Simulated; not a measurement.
Runs of the program on TiNi. The structure is cubic, space group Pm-3m (No. 221). The conventional cell has a = 2.988 Å, b = 2.988 Å, c = 2.988 Å, α = 90.00°, β = 90.00°, γ = 90.00°. Around Ni (site symmetry m-3m) lie 8 Ti at 2.59 Å. Ti (site symmetry m-3m) has 8 Ni at 2.59 Å as nearest neighbours. The cell comes from a database or a generator and needn't be the stable form of this composition.

| task | level | cell | k mesh | points for each segment of the path | mesh quality | gap on the mesh (eV) | pressure (GPa) | moment (μB) | relaxed volume (Å³/atom) |
| --- | --- | --- | --- | --- | --- | --- | --- | --- | --- |
| relaxation of cell and atoms | PBE | relaxed | 9 × 9 × 9 | - | not flagged | - | 0.0 | 0.00 | (a) |
| band structure | PBE | as given | 9 × 9 × 9 | 14 | not flagged | none | (b) | 0.00 | - |
| relaxation of cell and atoms | HSE03 | relaxed | 5 × 5 × 5 | - | coarse | none | 0.0 | 0.00 | 13.36 |
| band structure | LDA | as given | 9 × 9 × 9 | 14 | not flagged | none | -8.7 | 0.00 | - |
| band structure | RPBE | as given | 9 × 9 × 9 | 14 | not flagged | none | 8.1 | 0.00 | - |

Alike in all rows: potentials or basis built-in PAW; spin collinear, ferromagnetic start; cutoff (eV) 420; smearing fermi-dirac 0.05 eV.

**Question.** Estimate the missing entries.

**Answer.** (a) 13.65; (b) 3.8.

Caveats: some runs use coarse meshes; the starting moments weren't kept; the PAW data sets come from PBE, with cores solved anew for the run's functional, which leaves a small shift of forces and pressure (some runs); the plane-wave basis is chosen anew once the cell has moved, so the energies of steps on either side of that aren't comparable (some runs); the magnetic or orbital state may not be the lowest (some runs).

A gap of «none» marks a metal or a gap under the smearing width.

Wall times with 2 atoms in the input: RPBE band structure, 1.5 s; LDA band structure, 1.6 s; PBE band structure, 1.6 s; PBE cell relaxation, 3 s; HSE03 cell relaxation, 87 s. They ran on 2 threads of AMD EPYC 9R45 (Zen 5) or Intel Xeon Platinum 8259CL (Skylake/Cascade Lake). Launch command: `dft run input.yaml --threads 2 --pin off --max-ram 5632MiB --backend cpu --events-out ev --progress --plain --runs-dir out`. The times give a sense of scale, and aren't a controlled comparison. The hosts were shared, and the program was a development build.
